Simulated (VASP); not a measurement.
# AlGaN2 (P3m1) in VASP: further runs

The runs below take AlGaN2 through equation of state, with r2SCAN.

Program: VASP 6.6.1. These are calculated values, not measurements. Logs are shortened: lines on timing, memory, paths and dates and some standing lists are left out, and cuts for length are marked.

## 1. The crystal as given

It takes space group P3m1 (No. 156, trigonal). The conventional cell has a = 3.145 Å, b = 3.145 Å, c = 5.098 Å, α = 90.00°, β = 90.00°, γ = 120.00°. Ga (site symmetry 3m) is surrounded by 4 N at 1.93 to 1.97 Å. Around Al (site symmetry 3m) lie 4 N at 1.89 to 1.90 Å. Around N (site symmetry 3m) lie 1 Al at 1.89 Å and 3 Ga at 1.93 Å. N (site symmetry 3m) has 3 Al at 1.90 Å and 1 Ga at 1.97 Å as nearest neighbours.

The cell comes from a database or a generator and needn't be the stable form of this composition.

## 2. Equation of state, r2SCAN, 10.48 Å³/atom (a relaxed cell with its volume scaled by 0.96)

INCAR reads:

```
SYSTEM = AlGaN2
PREC = Accurate
ENCUT = 520
EDIFF = 1E-6
ISMEAR = 0
SIGMA = 0.02
LREAL = .False.
LASPH = .True.
NELM = 60
ALGO = Normal
ISIF = 2
LWAVE = .False.
LCHARG = .False.
METAGGA = R2SCAN
LMIXTAU = .True.
KPAR = 2
```

KPOINTS reads:

```
regular mesh
0
Gamma
  8 8 4
  0 0 0
```

POSCAR reads:

```
AlGaN2                                  
1.0
    3.1024361314     -0.0000000000     -0.0000000000
   -1.5512180657      2.6867885034      0.0000000000
   -0.0000000000      0.0000000000      5.0293791829
  Ga              Al              N             
     1     1     2
Direct
     0.6666666667000030    0.3333333332999970    0.4973133899616148
     0.0000000000000000    1.0000000000000000    0.9992522151667860
     0.0000000000000000    1.0000000000000000    0.6281521054704373
     0.6666666667000030    0.3333333332999970    0.1116822994011588
```

Potentials or basis: VASP PAW PBE potentials, release 64 (Ga_d, Al, N).

On the command line:

```
$ cat potpaw_PBE.64/Ga_d/POTCAR potpaw_PBE.64/Al/POTCAR potpaw_PBE.64/N/POTCAR > POTCAR
$ mpirun -np 2 vasp_std > vasp.out
```

OUTCAR:

```text
SYSTEM = AlGaN2
   PREC = Accurate
   ENCUT = 520
   EDIFF = 1E-6
   ISMEAR = 0
   LREAL = .False.
   LASPH = .True.
   NELM = 60
   ISIF = 2
   METAGGA = R2SCAN

 ion  position               nearest neighbor table
   1  0.667  0.333  0.497-   3 1.91   3 1.91   3 1.91   4 1.94   2 3.08   2 3.08   2 3.08   2 3.10
                             2 3.10   2 3.10
   2  0.000  0.000  0.999-   3 1.87   4 1.88   4 1.88   4 1.88   1 3.08   1 3.08   1 3.08   1 3.10
                             1 3.10   1 3.10
   3  0.000  0.000  0.628-   2 1.87   1 1.91   1 1.91   1 1.91
   4  0.667  0.333  0.112-   2 1.88   2 1.88   2 1.88   1 1.94

  LATTYP: Found a hexagonal cell.
 ALAT       =     3.1024361314
 C/A-ratio  =     1.6211064370

  Lattice vectors:

 A1 = (   3.1024361314,   0.0000000000,   0.0000000000)
 A2 = (  -1.5512180657,   2.6867885034,   0.0000000000)
 A3 = (   0.0000000000,   0.0000000000,   5.0293791829)

Analysis of symmetry for initial positions (statically):
=====================================================================
 Subroutine PRICEL returns:
 Original cell was already a primitive cell.

 Routine SETGRP: Setting up the symmetry group for a
 hexagonal supercell.

 Subroutine GETGRP returns: Found  6 space group operations
 (whereof  6 operations were pure point group operations)
 out of a pool of 24 trial point group operations.

The static configuration has the point symmetry C_3v.

Analysis of symmetry for dynamics (positions and initial velocities):
=====================================================================
 Subroutine PRICEL returns:
 Original cell was already a primitive cell.

 Routine SETGRP: Setting up the symmetry group for a
 hexagonal supercell.

 Subroutine GETGRP returns: Found  6 space group operations
 (whereof  6 operations were pure point group operations)
 out of a pool of 24 trial point group operations.

The dynamic configuration has the point symmetry C_3v.

 Subroutine INISYM returns: Found  6 space group operations
 (whereof  6 operations are pure point group operations),
 and found     1 'primitive' translations

----------------------------------------------------------------------------------------

                                     Primitive cell

  volume of cell :      41.9228

  direct lattice vectors                    reciprocal lattice vectors
     3.102436131  0.000000000  0.000000000     0.322327345  0.186095779  0.000000000
    -1.551218066  2.686788503  0.000000000     0.000000000  0.372191558  0.000000000
     0.000000000  0.000000000  5.029379183     0.000000000  0.000000000  0.198831697

  length of vectors
     3.102436131  3.102436131  5.029379183     0.372191558  0.372191558  0.198831697

  position of ions in fractional coordinates (direct lattice)
     0.666666667  0.333333333  0.497313390
     0.000000000  0.000000000  0.999252215
     0.000000000  0.000000000  0.628152105
     0.666666667  0.333333333  0.111682299

  ion indices of the primitive-cell ions
   primitive index   ion index
                 1           1
                 2           2
                 3           3
                 4           4

----------------------------------------------------------------------------------------

 KPOINTS: regular mesh

Automatic generation of k-mesh.
 Grid dimensions read from file:
 generate k-points for:    8    8    4

 Generating k-lattice:

  Cartesian coordinates                     Fractional coordinates (reciprocal lattice)
     0.040290918  0.023261972  0.000000000     0.125000000  0.000000000  0.000000000
     0.000000000  0.046523945  0.000000000     0.000000000  0.125000000  0.000000000
     0.000000000  0.000000000  0.049707924     0.000000000  0.000000000  0.250000000

  Length of vectors
     0.046523945  0.046523945  0.049707924

  Shift w.r.t. Gamma in fractional coordinates (k-lattice)
     0.000000000  0.000000000  0.000000000

 Subroutine IBZKPT returns following result:
 ===========================================

 Found     35 irreducible k-points:

 Following reciprocal coordinates:
            Coordinates               Weight
  0.000000  0.000000  0.000000      1.000000
  0.125000 -0.000000  0.000000      6.000000
  0.250000 -0.000000  0.000000      6.000000
  0.375000 -0.000000  0.000000      6.000000
  0.500000 -0.000000  0.000000      3.000000
  0.125000  0.125000  0.000000      6.000000
[... 16 lines left out ...]
 -0.125000  0.500000  0.250000     12.000000
  0.250000  0.250000  0.250000     12.000000
 [... further k-points ...]
   k-points           NKPTS =     35   k-points in BZ     NKDIM =     35   number of bands    NBANDS=     17
   number of dos      NEDOS =    301   number of ions     NIONS =      4
   total plane-waves  NPLWV =  23040
   dimension x,y,z NGX =    24 NGY =   24 NGZ =   40
   dimension x,y,z NGXF=    48 NGYF=   48 NGZF=   80
   ions per type =               1   1   2
   NGX,Y,Z   is equivalent  to a cutoff of  12.86, 12.86, 13.22 a.u.
   NGXF,Y,Z  is equivalent  to a cutoff of  25.72, 25.72, 26.44 a.u.
 SYSTEM =  AlGaN2
   PREC   = accura    normal or accurate (medium, high low for compatibility)
   ISTART =      0    job   : 0-new  1-cont  2-samecut
   ICHARG =      2    charge: 1-file 2-atom 10-const
   ISPIN  =      1    spin polarized calculation?
   LNONCOLLINEAR =      F non collinear calculations
   LSORBIT =      F    spin-orbit coupling
   LASPH  =      T    aspherical Exc in radial PAW
   ENCUT  =  520.0 eV  38.22 Ry    6.18 a.u.   5.77  5.77  9.35*2*pi/ulx,y,z
   NELM   =     60;   NELMIN=  2; NELMDL= -5     # of ELM steps
   EDIFF  = 0.1E-05   stopping-criterion for ELM
   LREAL  =      F    real-space projection
   EDIFFG = 0.1E-04   stopping-criterion for IOM
   NSW    =      0    number of steps for IOM
   IBRION =     -1    ionic relax: 0-MD 1-quasi-New 2-CG
   NFREE  =      0    steps in history (QN), initial steepest desc. (CG)
   ISIF   =      2    stress and relaxation
   ISYM   =      2    0-nonsym 1-usesym 2-fastsym
   POTIM  = 0.5000    time-step for ionic-motion
   TEBEG  =    0.0;   TEEND  =   0.0 temperature during run
   PSTRESS=    0.0 pullay stress
   NELECT =      26.0000    total number of electrons
   NUPDOWN=      -1.0000    fix difference up-down
   EMIN   =  10.00;   EMAX   =-10.00  energy-range for DOS
   EFERMI =   0.00;   METHOD = LEGACY
   ISMEAR =     0;   SIGMA  =   0.02  broadening in eV -4-tet -1-fermi 0-gaus
   EFERMI_NEDOS =   21; number of points for ismear=-14 and -15
   IALGO  =     38    algorithm
   IMIX   =      4    mixing-type and parameters
     AMIX     =   0.40;   BMIX     =  1.00
     AMIX_MAG =   1.60;   BMIX_MAG =  1.00
  volume/ion in A,a.u.               =      10.48        70.73
  Fermi-wavevector in a.u.,A,eV,Ry     =   1.396097  2.638241 26.518950  1.949088
  Thomas-Fermi vector in A             =   2.519485
   LORBIT       =      0    0 simple, 1 ext, 2 COOP (PROOUT), +10 PAW based schemes
   METAGGA = R2SCAN    functional components
   LHFCALC =     F    Hartree Fock is set to
   AEXX    =    0.0000 exact exchange contribution
   IVDW    =     0    specifies the selected vdW correction
   LEPSILON=     F    determine dielectric tensor
   LRPA    =     F    only Hartree local field effects (RPA)
 non-spin polarized calculation
 Gauss-broadening in eV      SIGMA  =   0.02
  energy-cutoff  :      520.00
  volume of cell :       41.92
 maximum number of plane-waves:      1144
 NGX is ok and might be reduce to    24
   NGX = 11   NGY = 11   NGZ = 19

 number of electron      26.0000003 magnetization

 Free energy of the ion-electron system (eV)
  ---------------------------------------------------
  ext. energy  EPLUGINS =         0.00000000
  ---------------------------------------------------
  free energy    TOTEN  =       -41.05458396 eV

  energy without entropy =      -41.05458396  energy(sigma->0) =      -41.05458396

 E-fermi :   6.0878     XC(G=0): -12.2699

 val. band max:        5.9685743671   @ k =   0.0000   0.0000   0.0000
 cond. band min:       9.6581602869   @ k =   0.0000   0.0000   0.0000
 fundamental gap:      3.6895859198
 Fermi energy:         6.0877663483

 k-point     1 :       0.0000    0.0000    0.0000
  band No.  band energies     occupation
      1     -10.8234      2.00000
      2      -9.3037      2.00000
      3      -7.5575      2.00000
      4      -7.5574      2.00000
      5      -7.2181      2.00000
      6      -7.2181      2.00000
[... 9 lines left out ...]
     16      16.7742      0.00000
     17      17.5610      0.00000

 k-point     2 :       0.1250   -0.0000    0.0000
  band No.  band energies     occupation
      1     -10.6415      2.00000
      2      -9.2368      2.00000
      3      -7.5271      2.00000
      4      -7.5234      2.00000
      5      -7.2467      2.00000
      6      -7.2186      2.00000
[... 9 lines left out ...]
     16      16.0397      0.00000
     17      16.6759      0.00000

 k-point     3 :       0.2500   -0.0000    0.0000
  band No.  band energies     occupation
      1     -10.1795      2.00000
      2      -9.0788      2.00000
      3      -7.4479      2.00000
      4      -7.4181      2.00000
      5      -7.2689      2.00000
      6      -7.2107      2.00000
[... 9 lines left out ...]
     16      14.7271      0.00000
     17      16.0093      0.00000

 k-point     4 :       0.3750   -0.0000    0.0000
  band No.  band energies     occupation
      1      -9.7211      2.00000
      2      -8.8850      2.00000
      3      -7.3999      2.00000
      4      -7.3930      2.00000
      5      -7.1782      2.00000
      6      -7.0229      2.00000
[... 9 lines left out ...]
     16      13.7787      0.00000
     17      16.6358      0.00000

 k-point     5 :       0.5000   -0.0000    0.0000
  band No.  band energies     occupation
      1      -9.5602      2.00000
      2      -8.7677      2.00000
      3      -7.4140      2.00000
      4      -7.3791      2.00000
      5      -7.1547      2.00000
      6      -6.7727      2.00000
[... 9 lines left out ...]
     16      13.6880      0.00000
     17      16.9237      0.00000

 k-point     6 :       0.1250    0.1250    0.0000
  band No.  band energies     occupation
      1     -10.3177      2.00000
      2      -9.1256      2.00000
      3      -7.4875      2.00000
      4      -7.4316      2.00000
      5      -7.2798      2.00000
      6      -7.2122      2.00000
[... 9 lines left out ...]
     16      14.9250      0.00000
     17      15.7019      0.00000
[... 281 lines left out ...]
 k-point    21 :      -0.1250    0.3750    0.2500
  band No.  band energies     occupation
      1      -9.7658      2.00000
      2      -8.9464      2.00000
      3      -7.4327      2.00000
      4      -7.3463      2.00000
      5      -7.2548      2.00000
      6      -7.1096      2.00000
[... 9 lines left out ...]
     16      14.5480      0.00000
     17      16.3378      0.00000

 k-point    22 :       0.3750    0.1250    0.2500
  band No.  band energies     occupation
      1      -9.5321      2.00000
      2      -8.7258      2.00000
      3      -7.4164      2.00000
      4      -7.3770      2.00000
      5      -7.1889      2.00000
      6      -6.8728      2.00000
[... 9 lines left out ...]
     16      14.9534      0.00000
     17      15.5270      0.00000

 k-point    23 :      -0.1250    0.5000    0.2500
  band No.  band energies     occupation
      1      -9.5377      2.00000
      2      -8.7186      2.00000
      3      -7.4128      2.00000
      4      -7.3732      2.00000
      5      -7.1899      2.00000
      6      -6.8625      2.00000
[... 9 lines left out ...]
     16      14.4979      0.00000
     17      16.3261      0.00000

 k-point    24 :       0.2500    0.2500    0.2500
  band No.  band energies     occupation
      1      -9.5355      2.00000
      2      -8.7275      2.00000
      3      -7.4299      2.00000
      4      -7.3257      2.00000
      5      -7.2489      2.00000
      6      -6.8943      2.00000
[... 9 lines left out ...]
     16      14.8910      0.00000
     17      15.8465      0.00000

 [... further k-points ...]

------------------------ aborting loop because EDIFF is reached ----------------------------------------

  FORCE on cell =-STRESS in cart. coord.  units (eV):
  Direction    XX          YY          ZZ          XY          YZ          ZX
  --------------------------------------------------------------------------------------
  -------------------------------------------------------------------------------------
  Total        2.4051493      2.4051493      2.3040266      0.0000000      0.0000000      0.0000000
  in kB       91.9182867     91.9182867     88.0536492      0.0000000      0.0000000      0.0000000
  external PRESSURE =      90.6300742 kB  Pullay stress =       0.0000000 kB

 VOLUME and BASIS-vectors are now :
 -----------------------------------------------------------------------------
  energy-cutoff  :      520.00
  volume of cell :       41.92
      direct lattice vectors                 reciprocal lattice vectors
     3.102436131  0.000000000  0.000000000     0.322327345  0.186095779  0.000000000
    -1.551218066  2.686788503  0.000000000     0.000000000  0.372191558  0.000000000
     0.000000000  0.000000000  5.029379183     0.000000000  0.000000000  0.198831697

 POSITION                                       TOTAL-FORCE (eV/Angst)
 -----------------------------------------------------------------------------------
      1.55122      0.89560      2.50118         0.000000     -0.000000     -0.037080
      0.00000      0.00000      5.02562        -0.000000      0.000000      0.035985
      0.00000      0.00000      3.15922        -0.000000      0.000000      0.013710
      1.55122      0.89560      0.56169        -0.000000      0.000000     -0.012615
 -----------------------------------------------------------------------------------
    total drift:                                0.000010     -0.000008      0.032634

  FREE ENERGIE OF THE ION-ELECTRON SYSTEM (eV)
  ---------------------------------------------------
  free  energy   TOTEN  =       -41.0545839579 eV

  energy  without entropy=      -41.0545839579  energy(sigma->0) =      -41.05458396
```

Wall time 85 s (2 MPI ranks of AMD EPYC 7R13 (Zen 3), shared host); peak memory 0.15 GiB.

What came out:

```
Free energy            : -41.0546 eV
Pressure               : 9.1 GPa
Largest force          : 0.037 eV/Å
Band gap on the k mesh : 3.69 eV, direct
```

Caveat: the PAW data sets were made with another functional, which shifts forces and pressure a little.

## 3. Equation of state, r2SCAN, 10.70 Å³/atom (a relaxed cell with its volume scaled by 0.98)

INCAR is that of step 2.

KPOINTS is that of step 2.

POSCAR, as its differences from that of step 2:

```diff
@@ -2,5 +2,5 @@
 1.0
-    3.1024361314     -0.0000000000     -0.0000000000
-   -1.5512180657      2.6867885034      0.0000000000
-   -0.0000000000      0.0000000000      5.0293791829
+    3.1238329188     -0.0000000000     -0.0000000000
+   -1.5619164594      2.7053186648      0.0000000000
+   -0.0000000000      0.0000000000      5.0640656527
   Ga              Al              N
```

Potentials or basis: VASP PAW PBE potentials, release 64 (Ga_d, Al, N).

On the command line:

```
$ cat potpaw_PBE.64/Ga_d/POTCAR potpaw_PBE.64/Al/POTCAR potpaw_PBE.64/N/POTCAR > POTCAR
$ mpirun -np 2 vasp_std > vasp.out
```

Wall time 85 s (2 MPI ranks of AMD EPYC 7R13 (Zen 3), shared host); peak memory 0.16 GiB.

It converged, with:

```yaml
Free_energy: -41.0917 eV
Pressure: 4.3 GPa
Largest_force: 0.017 eV/Å
Band_gap_on_the_k_mesh: 3.53 eV, direct
```

Caveat: the PAW data sets were made with another functional, which shifts forces and pressure a little.

## 4. Equation of state, r2SCAN, 10.92 Å³/atom

INCAR is that of step 3.

KPOINTS is that of step 3.

POSCAR, as its differences from that of step 3:

```diff
@@ -2,5 +2,5 @@
 1.0
-    3.1238329188     -0.0000000000     -0.0000000000
-   -1.5619164594      2.7053186648      0.0000000000
-   -0.0000000000      0.0000000000      5.0640656527
+    3.1449405383     -0.0000000000     -0.0000000000
+   -1.5724702691      2.7235983995      0.0000000000
+   -0.0000000000      0.0000000000      5.0982833504
   Ga              Al              N
```

On the command line:

```
$ cat potpaw_PBE.64/Ga_d/POTCAR potpaw_PBE.64/Al/POTCAR potpaw_PBE.64/N/POTCAR > POTCAR
$ mpirun -np 2 vasp_std > vasp.out
```

Run time: 80 s. Hardware: 2 MPI ranks of AMD EPYC 7R13 (Zen 3), shared host; peak memory 0.15 GiB.

The run converged. Its results:

| Quantity | Value |
| --- | --- |
| Free energy | -41.1041 eV |
| Pressure | 0.0 GPa |
| Band gap on the k mesh | 3.38 eV, direct |

Caveat: the PAW data sets were made with another functional, which shifts forces and pressure a little.

## 5. Equation of state, r2SCAN, 11.14 Å³/atom (a relaxed cell with its volume scaled by 1.02)

INCAR is that of step 4.

KPOINTS is that of step 4.

POSCAR, as its differences from that of step 4:

```diff
@@ -2,5 +2,5 @@
 1.0
-    3.1449405383     -0.0000000000     -0.0000000000
-   -1.5724702691      2.7235983995      0.0000000000
-   -0.0000000000      0.0000000000      5.0982833504
+    3.1657685660     -0.0000000000     -0.0000000000
+   -1.5828842830      2.7416360006      0.0000000000
+   -0.0000000000      0.0000000000      5.1320478003
   Ga              Al              N
```

On the command line:

```
$ cat potpaw_PBE.64/Ga_d/POTCAR potpaw_PBE.64/Al/POTCAR potpaw_PBE.64/N/POTCAR > POTCAR
$ mpirun -np 2 vasp_std > vasp.out
```

Run time: 90 s. Hardware: 2 MPI ranks of AMD EPYC 7R13 (Zen 3), shared host; peak memory 0.15 GiB.

The run converged. Its results:

* Free energy: -41.0941 eV
* Pressure: -3.9 GPa
* Largest force: 0.011 eV/Å
* Band gap on the k mesh: 3.23 eV, direct

Caveat: the PAW data sets were made with another functional, which shifts forces and pressure a little.

## 6. Equation of state, r2SCAN, 11.35 Å³/atom (a relaxed cell with its volume scaled by 1.04)

INCAR is that of step 5.

KPOINTS is that of step 5.

POSCAR, as its differences from that of step 5:

```diff
@@ -2,5 +2,5 @@
 1.0
-    3.1657685660     -0.0000000000     -0.0000000000
-   -1.5828842830      2.7416360006      0.0000000000
-   -0.0000000000      0.0000000000      5.1320478003
+    3.1863260808     -0.0000000000     -0.0000000000
+   -1.5931630404      2.7594393306      0.0000000000
+   -0.0000000000      0.0000000000      5.1653737198
   Ga              Al              N
```

Potentials or basis: VASP PAW PBE potentials, release 64 (Ga_d, Al, N).

On the command line:

```
$ cat potpaw_PBE.64/Ga_d/POTCAR potpaw_PBE.64/Al/POTCAR potpaw_PBE.64/N/POTCAR > POTCAR
$ mpirun -np 2 vasp_std > vasp.out
```

Wall time 84 s (2 MPI ranks of AMD EPYC 7R13 (Zen 3), shared host); peak memory 0.15 GiB.

The run converged. Its results:

```yaml
Free_energy: -41.0639 eV
Pressure: -7.4 GPa
Largest_force: 0.022 eV/Å
Band_gap_on_the_k_mesh: 3.08 eV, direct
```

Caveat: the PAW data sets were made with another functional, which shifts forces and pressure a little.

## 7. Equation of state, r2SCAN

No new run: the results of the series are fitted here.

What came out:

| Item | Value |
| --- | --- |
| Equilibrium volume | 10.93 Å³/atom |
| Bulk modulus at fixed shape and positions | 205 GPa |
| Pressure derivative of the bulk modulus | 4.0 (rough: it moves with the points fitted) |

Energy against volume, from the lowest point:
| volume (Å³/atom) | energy (meV/atom) |
| --- | --- |
| 10.481 | 12.38 |
| 10.699 | 3.10 |
| 10.917 | 0.00 |
| 11.136 | 2.49 |
| 11.354 | 10.06 |

Caveat: the cell was scaled at fixed shape and fractional positions, which overstates the stiffness of a crystal with free parameters, most of all of layers and chains; the PAW data sets were made with another functional, which shifts forces and pressure a little.
